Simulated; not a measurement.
Runs of the program on EuO2. It takes space group I4/mmm (No. 139, tetragonal). The conventional cell has a = 3.861 Å, b = 3.861 Å, c = 5.477 Å, α = 90.00°, β = 90.00°, γ = 90.00°. Eu (site symmetry 4/mmm) has 8 O at 2.37 Å as nearest neighbours. O (site symmetry -4m2) has 4 Eu at 2.37 Å as nearest neighbours. The cell comes from a database or a generator and needn't be the stable form of this composition.

| level | U | hubbard projectors | double counting | gap on the mesh (eV) | pressure (GPa) | moment (μB) |
| --- | --- | --- | --- | --- | --- | --- |
| r2SCAN+U | Eu f U = 2 eV | ortho-atomic (the default) | fll (the default) | none | (b) | 5.00 |
| r2SCAN+U | Eu f U = 5 eV | ortho-atomic (the default) | fll (the default) | none | 2.5 | 5.00 |
| r2SCAN | - | - | - | none | -2.9 | 5.00 |
| r2SCAN+U | Eu f U = 4 eV | ortho-atomic (the default) | fll (the default) | none | 1.7 | 5.00 |
| r2SCAN+U | Eu f U = 8 eV | ortho-atomic (the default) | fll (the default) | none | (a) | 5.00 |

Alike in all rows: task projected density of states; potentials or basis built-in PAW; spin collinear, ferromagnetic start; cell as given; k mesh 10 × 10 × 10; cutoff (eV) 500; smearing fermi-dirac 0.05 eV.

Fill in the values left out.

(a) 4.3; (b) -0.3.

Caveats: the magnetic or orbital state may not be the lowest; spin-orbit coupling is left out, which moves the levels of the heavy elements; a cell with one magnetic atom can't hold antiferromagnetic order, which such compounds often take; the PAW data sets come from PBE, with cores solved anew for the run's functional, which leaves a small shift of forces and pressure; the density of states is complete only up to the lowest level of the last band computed; without U or exact exchange the f levels are misplaced, which can close gaps and shift moments and volumes (some runs).

A k mesh can miss the band edges, and the runs leave out spin-orbit coupling on Eu.

A gap of «none» marks a metal or a gap under the smearing width.

Run times: 5 timed runs behind this (inputs of 3 atoms) took 28 s to 1.9 min of wall time each (median 31 s), on 2 threads of Intel Xeon Platinum 8488C (Sapphire Rapids). Launch command: `dft run input.yaml --threads 2 --pin off --max-ram 5632MiB --backend cpu --events-out ev --progress --plain --runs-dir out`. The hosts were shared, so the times are rough. The program was a development build.
